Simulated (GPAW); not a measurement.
# Nb3Si (Pm-3m) in GPAW: phonons with PBE

Aim: the phonons of Nb3Si with PBE.

Everything below comes from runs of GPAW 26.7.0. Logs are shortened: lines on timing, memory, paths and dates and some standing lists are left out, and cuts for length are marked. The log counts tension as positive stress, the text compression.

## 1. The structure

It takes space group Pm-3m (No. 221, cubic). Conventional cell: a = 4.220 Å, b = 4.220 Å, c = 4.220 Å, α = 90.00°, β = 90.00°, γ = 90.00°. Around Nb (site symmetry 4/mmm) lie 8 Nb at 2.98 Å and 4 Si at 2.98 Å. Around Si (site symmetry m-3m) lie 12 Nb at 2.98 Å.

## 2. Phonons, PBE

run.py

```python
import json
import numpy as np
from ase import Atoms
from ase.constraints import FixSymmetry
from ase.filters import FrechetCellFilter
from ase.io import read, write
from ase.optimize import BFGS
from phonopy import Phonopy
from phonopy.structure.atoms import PhonopyAtoms
from gpaw import GPAW, PW

atoms = read('POSCAR')

calc = GPAW(mode=PW(600),
            xc='PBE',
            kpts={'size': (5, 5, 5), 'gamma': True},
            occupations={'name': 'fermi-dirac', 'width': 0.05},
            nbands=40,
            convergence={'density': 1e-06, 'eigenstates': 1e-09},
            maxiter=150,
            txt='gpaw.txt')
atoms.calc = calc
atoms.set_constraint(FixSymmetry(atoms))
BFGS(FrechetCellFilter(atoms), trajectory='relax.traj', logfile='-').run(fmax=0.005, steps=40)
atoms.set_constraint()
energy = atoms.get_potential_energy()
forces = atoms.get_forces()
stress = atoms.get_stress()
calc.write('gs.gpw')
write('result.traj', atoms)
print('Cell:', atoms.cell.cellpar().round(4))
print(atoms.get_scaled_positions().round(5))

def force_constants(scale):
    unit = PhonopyAtoms(symbols=atoms.get_chemical_symbols(), cell=atoms.cell[:] * scale**(1 / 3),
                        scaled_positions=atoms.get_scaled_positions())
    ph = Phonopy(unit, supercell_matrix=np.diag([1, 1, 1]), primitive_matrix=np.eye(3), symprec=1e-4)
    ph.generate_displacements(distance=0.03)
    forces = []
    for i, sc in enumerate(ph.supercells_with_displacements):
        a = Atoms(sc.symbols, cell=sc.cell, scaled_positions=sc.scaled_positions, pbc=True)
        c = GPAW(mode=PW(510),
                 xc='PBE',
                 kpts={'size': (5, 5, 5), 'gamma': True},
                 occupations={'name': 'fermi-dirac', 'width': 0.05},
                 nbands=40,
                 convergence={'density': 1e-06, 'eigenstates': 1e-09},
                 maxiter=150,
                 txt=f'disp-{scale:.3f}-{i:02d}.txt')
        a.calc = c
        f = a.get_forces()
        forces.append(f - f.mean(axis=0))
        print(f'displacement {i}: drift', f.mean(axis=0).round(5), flush=True)
    ph.forces = forces
    ph.produce_force_constants()
    ph.symmetrize_force_constants()
    return ph

qpoints = [[0.0, 0.0, 0.0]]
results = {}
for scale in [1.0]:
    ph = force_constants(scale)
    ph.run_qpoints(qpoints)
    nu = ph.qpoints.frequencies * 33.35641  # THz to cm^-1
    results[f'{scale:.3f}'] = nu.tolist()
    for qp, f in zip(qpoints, nu):
        print(scale, np.round(qp, 4), f.round(2))
json.dump(results, open('phonons.json', 'w'))
```

POSCAR

```
Nb3Si
1.0
    4.2200000000      0.0000000000      0.0000000000
    0.0000000000      4.2200000000      0.0000000000
    0.0000000000      0.0000000000      4.2200000000
Nb Si
3 1
Direct
    0.5000000000      0.5000000000      0.0000000000
    0.5000000000      0.0000000000      0.5000000000
    0.0000000000      0.5000000000      0.5000000000
    0.0000000000      0.0000000000      0.0000000000
```

Potentials or basis: GPAW PAW data sets (gpaw-data 1.2.1), pw.

On the command line:

```sh
$ OMP_NUM_THREADS=1 python run.py
```

gpaw.txt:

```text
__  _  _
 | _ |_)|_||  |
 |__||  | ||/\| - 26.7.0

Input parameters:
  mode=PW(ecut=600.0),
  convergence={'density': 1e-06, 'eigenstates': 1e-09},
  kpts=MonkhorstPack(size=(5, 5, 5), gamma=True),
  maxiter=150,
  nbands=40,
  occupations=Occupations(name='fermi-dirac', width=0.05),
  xc=XC(name='PBE')

Diagonalizing LCAO Hamiltonian
Converting LCAO to pw mode
    .---------.
   /|         |
  / |         |
 *  |         |
 | Nb         |
 |  .---------.
 | /  Nbb    /
 |/         /
 Si--------*

Atoms  # Å, Bohr magnetons
|   | symbol |        x |        y |        z |    initial magnetic moments |
|---|--------|----------|----------|----------|-----------------------------|
| 0 |     Nb | 2.110000 | 2.110000 | 0.000000 | ( 0.0000,  0.0000,  0.0000) |
| 1 |     Nb | 2.110000 | 0.000000 | 2.110000 | ( 0.0000,  0.0000,  0.0000) |
| 2 |     Nb | 0.000000 | 2.110000 | 2.110000 | ( 0.0000,  0.0000,  0.0000) |
| 3 |     Si | 0.000000 | 0.000000 | 0.000000 | ( 0.0000,  0.0000,  0.0000) |

Unit cell  # Å
| periodic |        x |        y |        z |  lengths |    angles |
|----------|----------|----------|----------|----------|-----------|
|      yes | 4.220000 | 0.000000 | 0.000000 | 4.220000 | 90.000000 |
|      yes | 0.000000 | 4.220000 | 0.000000 | 4.220000 | 90.000000 |
|      yes | 0.000000 | 0.000000 | 4.220000 | 4.220000 | 90.000000 |

Number of symmetries: 48
Symmetry operations  # r_c * U_cc + t_c -> r_c
|    | kind |            matrix            |
|----|------|------------------------------|
|  0 |  E   |  1, 0, 0,  0, 1, 0,  0, 0, 1 |
|  1 |  σ   |  1, 0, 0,  0, 1, 0,  0, 0,-1 |
|  2 |  σ   |  1, 0, 0,  0, 0, 1,  0, 1, 0 |
|  3 |  C4  |  1, 0, 0,  0, 0, 1,  0,-1, 0 |
|  4 |  C4  |  1, 0, 0,  0, 0,-1,  0, 1, 0 |
|  5 |  σ   |  1, 0, 0,  0, 0,-1,  0,-1, 0 |
|  6 |  σ   |  1, 0, 0,  0,-1, 0,  0, 0, 1 |
|  7 |  C2  |  1, 0, 0,  0,-1, 0,  0, 0,-1 |
|  8 |  σ   |  0, 1, 0,  1, 0, 0,  0, 0, 1 |
|  9 |  C2  |  0, 1, 0,  1, 0, 0,  0, 0,-1 |
| 10 |  C3  |  0, 1, 0,  0, 0, 1,  1, 0, 0 |
| 11 |  S6  |  0, 1, 0,  0, 0, 1, -1, 0, 0 |
| 12 |  S6  |  0, 1, 0,  0, 0,-1,  1, 0, 0 |
| 13 |  C3  |  0, 1, 0,  0, 0,-1, -1, 0, 0 |
[... 224 lines left out ...]
Stress tensor  # eV/Ang^3
|        x |        y |        z |
|----------|----------|----------|
| 0.100617 | 0.000000 | 0.000000 |
| 0.000000 | 0.100617 | 0.000000 |
| 0.000000 | 0.000000 | 0.100617 |

Forces  # eV/Ang
|        x |       y |       z |
|----------|---------|---------|
| -0.00000 | 0.00000 | 0.00000 |  # Nb   0
|  0.00000 | 0.00000 | 0.00000 |  # Nb   1
|  0.00000 | 0.00000 | 0.00000 |  # Nb   2
|  0.00000 | 0.00000 | 0.00000 |  # Si   3

Interpolating wave functions to new cell
    .---------.
   /|         |
  / |         |
 *  |         |
 | Nb         |
 |  .-Nb------.
 | /    Nb   /
 |/         /
 Si--------*

Atoms  # Å, Bohr magnetons
|   | symbol |        x |        y |        z |    initial magnetic moments |
|---|--------|----------|----------|----------|-----------------------------|
| 0 |     Nb | 2.095803 | 2.095803 | 0.000000 | ( 0.0000,  0.0000,  0.0000) |
| 1 |     Nb | 2.095803 | 0.000000 | 2.095803 | ( 0.0000,  0.0000,  0.0000) |
| 2 |     Nb | 0.000000 | 2.095803 | 2.095803 | ( 0.0000,  0.0000,  0.0000) |
| 3 |     Si | 0.000000 | 0.000000 | 0.000000 | ( 0.0000,  0.0000,  0.0000) |

Unit cell  # Å
| periodic |        x |        y |        z |  lengths |    angles |
|----------|----------|----------|----------|----------|-----------|
|      yes | 4.191605 | 0.000000 | 0.000000 | 4.191605 | 90.000000 |
|      yes | 0.000000 | 4.191605 | 0.000000 | 4.191605 | 90.000000 |
|      yes | 0.000000 | 0.000000 | 4.191605 | 4.191605 | 90.000000 |

Number of symmetries: 48
Symmetry operations  # r_c * U_cc + t_c -> r_c
|    | kind |            matrix            |
|----|------|------------------------------|
|  0 |  E   |  1, 0, 0,  0, 1, 0,  0, 0, 1 |
|  1 |  σ   |  1, 0, 0,  0, 1, 0,  0, 0,-1 |
|  2 |  σ   |  1, 0, 0,  0, 0, 1,  0, 1, 0 |
|  3 |  C4  |  1, 0, 0,  0, 0, 1,  0,-1, 0 |
|  4 |  C4  |  1, 0, 0,  0, 0,-1,  0, 1, 0 |
|  5 |  σ   |  1, 0, 0,  0, 0,-1,  0,-1, 0 |
|  6 |  σ   |  1, 0, 0,  0,-1, 0,  0, 0, 1 |
|  7 |  C2  |  1, 0, 0,  0,-1, 0,  0, 0,-1 |
|  8 |  σ   |  0, 1, 0,  1, 0, 0,  0, 0, 1 |
|  9 |  C2  |  0, 1, 0,  1, 0, 0,  0, 0,-1 |
| 10 |  C3  |  0, 1, 0,  0, 0, 1,  1, 0, 0 |
| 11 |  S6  |  0, 1, 0,  0, 0, 1, -1, 0, 0 |
| 12 |  S6  |  0, 1, 0,  0, 0,-1,  1, 0, 0 |
| 13 |  C3  |  0, 1, 0,  0, 0,-1, -1, 0, 0 |
[... 240 lines left out ...]
         Nb
            Nb
              Nb
       Si

Atoms  # Å, Bohr magnetons
|   | symbol |        x |         y |        z |    initial magnetic moments |
|---|--------|----------|-----------|----------|-----------------------------|
| 0 |     Nb | 2.023241 |  2.023241 | 0.000000 | ( 0.0000,  0.0000,  0.0000) |
| 1 |     Nb | 2.023241 | -0.000000 | 2.023241 | ( 0.0000,  0.0000,  0.0000) |
| 2 |     Nb | 0.000000 |  2.023241 | 2.023241 | ( 0.0000,  0.0000,  0.0000) |
| 3 |     Si | 0.000000 |  0.000000 | 0.000000 | ( 0.0000,  0.0000,  0.0000) |

Unit cell  # Å
| periodic |        x |         y |         z |  lengths |    angles |
|----------|----------|-----------|-----------|----------|-----------|
|      yes | 4.046482 | -0.000000 | -0.000000 | 4.046482 | 90.000000 |
|      yes | 0.000000 |  4.046482 |  0.000000 | 4.046482 | 90.000000 |
|      yes | 0.000000 |  0.000000 |  4.046482 | 4.046482 | 90.000000 |

Number of symmetries: 48
Symmetry operations  # r_c * U_cc + t_c -> r_c
|    | kind |            matrix            |
|----|------|------------------------------|
|  0 |  E   |  1, 0, 0,  0, 1, 0,  0, 0, 1 |
|  1 |  σ   |  1, 0, 0,  0, 1, 0,  0, 0,-1 |
|  2 |  σ   |  1, 0, 0,  0, 0, 1,  0, 1, 0 |
|  3 |  C4  |  1, 0, 0,  0, 0, 1,  0,-1, 0 |
|  4 |  C4  |  1, 0, 0,  0, 0,-1,  0, 1, 0 |
|  5 |  σ   |  1, 0, 0,  0, 0,-1,  0,-1, 0 |
|  6 |  σ   |  1, 0, 0,  0,-1, 0,  0, 0, 1 |
|  7 |  C2  |  1, 0, 0,  0,-1, 0,  0, 0,-1 |
|  8 |  σ   |  0, 1, 0,  1, 0, 0,  0, 0, 1 |
|  9 |  C2  |  0, 1, 0,  1, 0, 0,  0, 0,-1 |
| 10 |  C3  |  0, 1, 0,  0, 0, 1,  1, 0, 0 |
| 11 |  S6  |  0, 1, 0,  0, 0, 1, -1, 0, 0 |
| 12 |  S6  |  0, 1, 0,  0, 0,-1,  1, 0, 0 |
| 13 |  C3  |  0, 1, 0,  0, 0,-1, -1, 0, 0 |
[... 215 lines left out ...]
|         28 |        16.908 |     0.000 |
|         29 |        17.691 |     0.000 |
|        ... |               |           |
|         39 |        29.742 |     0.000 |

No gap
No difference between direct/indirect transitions

Stress tensor  # eV/Ang^3
|         x |         y |         z |
|-----------|-----------|-----------|
| -0.014013 | -0.000000 |  0.000000 |
| -0.000000 | -0.014013 |  0.000000 |
|  0.000000 |  0.000000 | -0.014013 |

Forces  # eV/Ang
|        x |        y |        z |
|----------|----------|----------|
|  0.00000 |  0.00000 | -0.00000 |  # Nb   0
|  0.00000 |  0.00000 |  0.00000 |  # Nb   1
|  0.00000 |  0.00000 | -0.00000 |  # Nb   2
| -0.00000 | -0.00000 |  0.00000 |  # Si   3

Interpolating wave functions to new cell

         Nb
            Nb
              Nb
       Si

Atoms  # Å, Bohr magnetons
|   | symbol |        x |         y |        z |    initial magnetic moments |
|---|--------|----------|-----------|----------|-----------------------------|
| 0 |     Nb | 2.032361 |  2.032361 | 0.000000 | ( 0.0000,  0.0000,  0.0000) |
| 1 |     Nb | 2.032361 | -0.000000 | 2.032361 | ( 0.0000,  0.0000,  0.0000) |
| 2 |     Nb | 0.000000 |  2.032361 | 2.032361 | ( 0.0000,  0.0000,  0.0000) |
| 3 |     Si | 0.000000 |  0.000000 | 0.000000 | ( 0.0000,  0.0000,  0.0000) |

Unit cell  # Å
| periodic |        x |         y |         z |  lengths |    angles |
|----------|----------|-----------|-----------|----------|-----------|
|      yes | 4.064723 | -0.000000 | -0.000000 | 4.064723 | 90.000000 |
|      yes | 0.000000 |  4.064723 |  0.000000 | 4.064723 | 90.000000 |
|      yes | 0.000000 | -0.000000 |  4.064723 | 4.064723 | 90.000000 |

Number of symmetries: 48
Symmetry operations  # r_c * U_cc + t_c -> r_c
|    | kind |            matrix            |
|----|------|------------------------------|
|  0 |  E   |  1, 0, 0,  0, 1, 0,  0, 0, 1 |
|  1 |  σ   |  1, 0, 0,  0, 1, 0,  0, 0,-1 |
|  2 |  σ   |  1, 0, 0,  0, 0, 1,  0, 1, 0 |
|  3 |  C4  |  1, 0, 0,  0, 0, 1,  0,-1, 0 |
|  4 |  C4  |  1, 0, 0,  0, 0,-1,  0, 1, 0 |
|  5 |  σ   |  1, 0, 0,  0, 0,-1,  0,-1, 0 |
|  6 |  σ   |  1, 0, 0,  0,-1, 0,  0, 0, 1 |
|  7 |  C2  |  1, 0, 0,  0,-1, 0,  0, 0,-1 |
|  8 |  σ   |  0, 1, 0,  1, 0, 0,  0, 0, 1 |
|  9 |  C2  |  0, 1, 0,  1, 0, 0,  0, 0,-1 |
| 10 |  C3  |  0, 1, 0,  0, 0, 1,  1, 0, 0 |
| 11 |  S6  |  0, 1, 0,  0, 0, 1, -1, 0, 0 |
| 12 |  S6  |  0, 1, 0,  0, 0,-1,  1, 0, 0 |
| 13 |  C3  |  0, 1, 0,  0, 0,-1, -1, 0, 0 |
[... 215 lines left out ...]
|         28 |        16.622 |     0.000 |
|         29 |        17.394 |     0.000 |
|        ... |               |           |
|         39 |        29.441 |     0.000 |

No gap
No difference between direct/indirect transitions

Stress tensor  # eV/Ang^3
|         x |         y |        z |
|-----------|-----------|----------|
|  0.001348 | -0.000000 | 0.000000 |
| -0.000000 |  0.001348 | 0.000000 |
|  0.000000 |  0.000000 | 0.001348 |

Forces  # eV/Ang
|        x |        y |        z |
|----------|----------|----------|
| -0.00000 | -0.00000 | -0.00000 |  # Nb   0
|  0.00000 | -0.00000 | -0.00000 |  # Nb   1
| -0.00000 |  0.00000 |  0.00000 |  # Nb   2
| -0.00000 |  0.00000 |  0.00000 |  # Si   3

Interpolating wave functions to new cell

         Nb
            Nb
              Nb
       Si

Atoms  # Å, Bohr magnetons
|   | symbol |         x |         y |         z |    initial magnetic moments |
|---|--------|-----------|-----------|-----------|-----------------------------|
| 0 |     Nb |  2.031550 |  2.031550 | -0.000000 | ( 0.0000,  0.0000,  0.0000) |
| 1 |     Nb |  2.031550 | -0.000000 |  2.031550 | ( 0.0000,  0.0000,  0.0000) |
| 2 |     Nb | -0.000000 |  2.031550 |  2.031550 | ( 0.0000,  0.0000,  0.0000) |
| 3 |     Si |  0.000000 |  0.000000 |  0.000000 | ( 0.0000,  0.0000,  0.0000) |

Unit cell  # Å
| periodic |         x |         y |         z |  lengths |    angles |
|----------|-----------|-----------|-----------|----------|-----------|
|      yes |  4.063099 | -0.000000 |  0.000000 | 4.063099 | 90.000000 |
|      yes | -0.000000 |  4.063099 | -0.000000 | 4.063099 | 90.000000 |
|      yes |  0.000000 | -0.000000 |  4.063099 | 4.063099 | 90.000000 |

Number of symmetries: 48
Symmetry operations  # r_c * U_cc + t_c -> r_c
|    | kind |            matrix            |
|----|------|------------------------------|
|  0 |  E   |  1, 0, 0,  0, 1, 0,  0, 0, 1 |
|  1 |  σ   |  1, 0, 0,  0, 1, 0,  0, 0,-1 |
|  2 |  σ   |  1, 0, 0,  0, 0, 1,  0, 1, 0 |
|  3 |  C4  |  1, 0, 0,  0, 0, 1,  0,-1, 0 |
|  4 |  C4  |  1, 0, 0,  0, 0,-1,  0, 1, 0 |
|  5 |  σ   |  1, 0, 0,  0, 0,-1,  0,-1, 0 |
|  6 |  σ   |  1, 0, 0,  0,-1, 0,  0, 0, 1 |
|  7 |  C2  |  1, 0, 0,  0,-1, 0,  0, 0,-1 |
|  8 |  σ   |  0, 1, 0,  1, 0, 0,  0, 0, 1 |
|  9 |  C2  |  0, 1, 0,  1, 0, 0,  0, 0,-1 |
| 10 |  C3  |  0, 1, 0,  0, 0, 1,  1, 0, 0 |
| 11 |  S6  |  0, 1, 0,  0, 0, 1, -1, 0, 0 |
| 12 |  S6  |  0, 1, 0,  0, 0,-1,  1, 0, 0 |
| 13 |  C3  |  0, 1, 0,  0, 0,-1, -1, 0, 0 |
[... 228 lines left out ...]
Forces  # eV/Ang
|        x |        y |        z |
|----------|----------|----------|
|  0.00000 |  0.00000 |  0.00000 |  # Nb   0
|  0.00000 |  0.00000 |  0.00000 |  # Nb   1
|  0.00000 |  0.00000 |  0.00000 |  # Nb   2
| -0.00000 | -0.00000 | -0.00000 |  # Si   3

# Writing to gs.gpw (mode='')
```

Wall time 1.8 min (1 thread of Intel Xeon 6975P-C (Granite Rapids), shared host); peak memory 0.32 GiB.

What came out:

```yaml
Free_energy: -37.5527 eV
Relaxed_volume: 16.77 Å³/atom
Relaxed_cell: a = 4.063 Å, b = 4.063 Å, c = 4.063 Å, α = 90.00°, β = 90.00°, γ = 90.00°
Space_group_after_relaxing_to_0.05_Å: Pm-3m (No. 221)
Pressure_after_relaxing: 0.0 GPa
Band_gap_on_the_k_mesh: none (metal or under the smearing width)
Highest_phonon_frequency_at_Γ: 275 cm⁻¹
```

Final structure:
```xyz
4
Lattice="4.0631 0.0000 0.0000 0.0000 4.0631 0.0000 0.0000 0.0000 4.0631" Properties=species:S:1:pos:R:3 pbc="T T T"
Nb    2.0315    2.0315    0.0000
Nb    2.0315    0.0000    2.0315
Nb    0.0000    2.0315    2.0315
Si    0.0000    0.0000    0.0000
```

Phonon frequencies in cm⁻¹ (negative: imaginary):
| q point | frequencies |
| --- | --- |
| (0.000, 0.000, 0.000) | 0 0 0 210 210 210 237 237 237 275 275 275 |

Caveat: the cutoff is short for stress and forces, so pressures can be off by a GPa or more.
